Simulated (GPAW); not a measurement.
Runs of GPAW 26.7.0 on In2Se3. The typed cell holds 5 atoms: a = 3.975 Å, b = 3.976 Å, c = 9.864 Å, α = 89.81°, β = 89.90°, γ = 60.03°. The cell comes from a database or a generator and needn't be the stable form of this composition.

```tsv
task	level	potentials or basis	k mesh	cutoff (eV)	maxiter	band path	band points	convergence	gap on the mesh (eV)	pressure (GPa)	largest force (eV/Å)
band structure	PBEsol	PAW data sets generated in the run's folder for this functional, pw	5 × 5 × 2	600	150	XGY,LGZ,NGM,RG	60	-	(a)	-1.1	0.11
single point	LDA	the program's PAW data sets (release 1.2.1) made for this functional, pw	6 × 6 × 2	450	120	-	-	default	none	-3.9	(b)
single point	PBEsol	PAW data sets generated in the run's folder for this functional, pw	8 × 8 × 3	600	150	-	-	-	0.16	-1.2	0.11
band structure	LDA	the program's PAW data sets (release 1.2.1) made for this functional, pw	5 × 5 × 2	600	150	XGY,LGZ,NGM,RG	60	-	0.39	-2.8	0.18
```

Alike in all rows: no spin polarisation; cell as given; smearing fermi-dirac 0.05 eV.

Estimate the missing entries.

(a) 0.47; (b) 0.14.

Caveats: spin-orbit coupling is left out, which moves the levels of the heavy elements (some runs); the mesh misses the band edges, which the band path finds closer together (some runs); the cutoff is short for stress and forces, so pressures can be off by a GPa or more (some runs); an odd mesh through Γ misses points on the zone boundary, where band edges often lie (some runs).

A k mesh can miss the band edges, and the runs leave out spin-orbit coupling on In, Se.

A gap of «none» marks a metal or a gap under the smearing width.

Not every run made on this cell is shown here.

Wall-clock times with 5 atoms in the input: LDA single point, 66 s; PBEsol band structure, 3.9 min; LDA band structure, 4.1 min; PBEsol single point, 4.6 min. They ran on one thread of Arm Neoverse V2 or Intel Xeon Platinum 8259CL (Skylake/Cascade Lake). The times give a sense of scale, and aren't a controlled comparison. The hosts were shared with other jobs.
